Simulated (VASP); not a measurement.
# What a plain VASP input misses: density of states at the Fermi level

Plain means here: program defaults, k points 0.5 per Å apart. The error is the difference from a run with the tightest settings of the same material. Wanted: states at the Fermi level within 5 %; Fermi level on the dense mesh within 0.02 eV.

| Material | Functional | States at the Fermi level: error | Fermi level on the dense mesh: error (eV) | Worst error over its tolerance |
|---|---|---|---|---|
| AlCo (Pm-3m) | PBE | 5.5 % | 0.034 | 1.7 |
| Pt (Fm-3m) | PBE | 41 % | 0.011 | 8.1 |
| Au (Fm-3m) | PBE | 232 % | 0.080 | 46 |
| Al (Fm-3m) | PBE | 52 % | 0.346 | 17 |
| Nb (Im-3m) | PBEsol | 28 % | 0.099 | 5.6 |
| Tc (P6_3/mmc) | r2SCAN | 68 % | 0.002 | 14 |

6 of the 6 plain inputs miss the tolerance; the largest miss is Au (Fm-3m), at 46 times it.

## A tuned input: Au (Fm-3m), density of states at the Fermi level

PBE, density of states on a second, denser mesh; PAW potentials Au (PBE set).

INCAR:
```
ALGO     = Normal         # electronic algorithm
EDIFF    = 1E-6           # SCF threshold, eV
ENCUT    = 250            # plane-wave cutoff, eV
GGA      = PE             # functional
ISMEAR   = -5             # smearing method
KPAR     = 2            
KPOINTS_OPT_MODE= 1            
KSPACING_OPT= 0.1          
LASPH    = True           # aspherical terms in the spheres
LCHARG   = False          # write CHGCAR
LMAXMIX  = 4              # l up to which the mixer works
LREAL    = False          # projectors in reciprocal space
LWAVE    = False          # write WAVECAR
NBANDS   = 14             # bands
NEDOS    = 301            # points of the DOS
NELM     = 120            # most SCF steps
PREC     = Accurate       # precision mode
SIGMA    = 0.05           # smearing width, eV
```

KPOINTS:
```
Automatic mesh
0
Gamma
  5 5 5
  0 0 0
```

POSCAR:
```
Au
1.0
    0.0000000000      2.0350000000      2.0350000000
    2.0350000000      0.0000000000      2.0350000000
    2.0350000000      2.0350000000      0.0000000000
Au
1
Direct
    0.0000000000      0.0000000000      0.0000000000
```

Commands:
```
cat potpaw_PBE.64/Au/POTCAR > POTCAR
mpirun -np 2 vasp_std > vasp.out
```

Wall times: PBE relaxation (4 runs), 5.8 to 8.8 min each; PBEsol relaxation, 17 min; r2SCAN relaxation (2 atoms), 1.8 h. They ran on 2 MPI ranks of various AMD EPYC and Intel Xeon processors. This isn't a like-for-like benchmark. The hosts were shared, so the times are rough.
